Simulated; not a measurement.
**All-electron card of NaScO₂**

```xyz
4
Lattice="1.5813 0.9130 5.3893 -1.5813 0.9130 5.3893 0.0000 -1.8259 5.3893" Properties=species:S:1:pos:R:3 pbc="T T T"
Na    0.0000    0.0000    8.0840
Sc    0.0000    0.0000    0.0000
O     0.0000    0.0000   11.8893
O     0.0000    0.0000    4.2787
```

Atoms are numbered in the order listed.

The conventional cell has a = 3.163 Å, b = 3.163 Å, c = 16.168 Å, α = 90.00°, β = 90.00°, γ = 120.00°. Na (atom 1) is surrounded by 6 O at 2.42 Å. Sc (atom 2) has 6 O at 2.14 Å as nearest neighbours. O (atom 3) has 3 Sc at 2.14 Å and 3 Na at 2.42 Å as nearest neighbours.

The cell is the one relaxed in the Materials Project (mp-7914), not relaxed further here; entries there can be hypothetical.

Levels of theory: DFT, r2SCAN, all-electron LAPW, scalar-relativistic; DFT, r2SCAN, PAW with the program's default frozen-core files, scalar-relativistic.

For LAPW: a Γ-centred 10×10×10 k mesh, Fermi–Dirac smearing of 0.02 eV, basis error target 0.5 meV/atom, no spin polarisation. PAW takes a cutoff of 500 eV at this cell (files made with PBE, cores remade for this functional). The runs share mesh, smearing and spin set-up. Values come from LAPW unless marked.

* Pressure at this cell: -1.00 GPa
* Band gap: 4.55 eV, indirect from Γ to F (0.5, 0, 0.5)
* Stress xx, yy, zz (compression positive): -1.14, -1.14, -0.70 GPa
* Largest force: 0.160 eV/Å on O3
* Smallest direct gap on the path: 5.21 eV
* Löwdin charges (with 0.12 e of the cell spilling out of the atomic basis, so their sizes and signs hang on that basis): Na1 0.75, Sc2 1.20, O3 -0.92 e
* Bader charges (from the PAW run): Na1 +0.86, Sc2 +2.05, O3 -1.46 e
* Volume per atom: 11.67 Å³

Timing: of two timed runs behind this (inputs of 4 atoms), the shorter took 36 s of wall time and the longer 78 s, on one thread (processor not recorded). The program was a development build.
